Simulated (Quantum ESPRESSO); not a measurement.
Runs of Quantum ESPRESSO 7.5 on HfS2. It takes space group P-3m1 (No. 164, trigonal). Conventional cell: a = 3.640 Å, b = 3.640 Å, c = 6.056 Å, α = 90.00°, β = 90.00°, γ = 120.00°. Hf (site symmetry -3m) is surrounded by 6 S at 2.54 Å. S (site symmetry 3m) has 3 Hf at 2.54 Å as nearest neighbours. The cell is a database's computed one.

```tsv
level	potentials or basis	form of the LDA correlation	pressure (GPa)	largest force (eV/Å)
WC	PseudoDojo 0.4.1 SR PBE standard	-	-1.0	0.04
PBEsol	PseudoDojo 0.4.1 SR PBEsol standard	-	-1.6	0.04
LDA	PseudoDojo 0.4.1 SR LDA standard	PW92	(a)	0.30
BLYP	PseudoDojo 0.4.1 SR PBE standard	-	(b)	0.43
```

Alike in all rows: task dielectric tensor; no spin polarisation; cell as given; k mesh 8 × 8 × 4, shifted; cutoff (eV) 789; smearing fermi-dirac 0.05 eV.

Task: Fill in the values left out.

Result: (a) -4.6; (b) 5.5.

Caveats: this functional lacks dispersion, which binds the layers, so the pressure and a relaxed spacing across them are unreliable (some runs); the potentials were made for another functional, which shifts forces and pressure (some runs); the cell is more than 3 GPa from zero pressure, which shifts response properties (some runs).

Runs at the PBE level aren't shown here.

Timing: 4 timed runs behind this (inputs of 3 atoms) took 14 to 18 min of wall time each, on one thread of Intel Xeon at 2.5 GHz (Skylake/Cascade Lake). The hosts were shared with other jobs.
